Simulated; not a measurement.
## NaLiSi₂H₄O₇: O-17 NMR of the central transition

Cell: a Materials Project structure (computed, not necessarily an observed phase).

Space group C2/c (No. 15); a = 14.5648, b = 8.4190, c = 5.1256 Å, β = 96.68°.

| site | Wyckoff | site symmetry | x | y | z |
| --- | --- | --- | --- | --- | --- |
| Na | 4e | 2 | 0.5000 | 0.6461 | 0.7500 |
| Li | 4e | 2 | 0.5000 | 0.0098 | 0.7500 |
| Si | 8f | 1 | 0.6867 | 0.0972 | 0.5536 |
| H9 | 8f | 1 | 0.8482 | 0.8995 | 0.5249 |
| H13 | 8f | 1 | 0.4168 | 0.3047 | 0.7299 |
| O17 | 8f | 1 | 0.5772 | 0.1292 | 0.5116 |
| O21 | 8f | 1 | 0.7207 | 0.0454 | 0.8624 |
| O25 | 4c | -1 | 0.2500 | 0.7500 | 0.5000 |
| O27 | 8f | 1 | 0.4134 | 0.3912 | 0.5991 |

One atom of each set is listed; the run and its k-mesh use a cell of 30 atoms with edges of 8.41, 8.41, 5.13 Å.

Level of theory: DFT, PBE, plane waves and PAW, scalar-relativistic, 420 eV cutoff, Γ-centred 3×3×4 k-points, Fermi–Dirac smearing 0.02 eV.

O-17 has I = 5/2 and Q = -25.58 mb (Pyykkö 2018); at 9.4 T its Larmor frequency is ν₀ = 54.3 MHz. Only the quadrupole interaction is simulated: positions count from each site's isotropic chemical shift, and shift anisotropy, dipolar and J coupling are left out, though they dominate static lines narrower than about 10 kHz.

Q: What does the O-17 spectrum (static powder) show for each site?

A: 

| site | first shell | C_Q (MHz) | η | P_Q (MHz) | δ_QIS (ppm) | breadth (kHz) |
| --- | --- | --- | --- | --- | --- | --- |
| O17 | 1 Si at 1.61 Å, 2 Li at 2.02 Å; also 1 H at 1.98 Å, 1 Na at 2.51 Å | -2.74 | 0.33 | 2.79 | -15.9 | 5.63 |
| O21 | 2 Si at 1.66 Å, angle 132°; also 1 H at 2.00 Å, 1 Li at 3.21 Å | -5.08 | 0.55 | 5.33 | -57.8 | 22.2 |
| O25 | 2 Si at 1.62 Å, angle 180° | -6.32 | 0.06 | 6.33 | -81.5 | 24.2 |
| O27 | 2 H at 0.98–0.99 Å, angle 107°; also 2 Na at 2.33–2.56 Å | 8.70 | 0.85 | 9.69 | -191 | 77.4 |

δ_QIS = −(ν_Q²/30ν₀²)[I(I+1) − 3/4](1 + η²/3) × 10⁶ ppm with ν_Q = 3|C_Q|/[2I(2I−1)]; it falls as 1/B₀² in ppm, and the breadth as 1/B₀ in kHz.

At O17 V_zz points along its shortest bond, to Si (within 4°). At O21 V_zz runs parallel to the line that joins its two neighbours (within 3°). At O25 V_zz points along the line of its two bonds (within 3°).

The largest force is 0.3 eV/Å, so the atoms aren't at the calculated equilibrium and relaxing them would move these values.

The run took 46 s of wall time (46 s of CPU time) and 0.75 GiB at its peak, on 1 thread of Arm Neoverse V1 (aarch64; 8 cores open to the job, memory cap 2.5 GiB, no GPU), a shared host with a load of 0.6 a core.
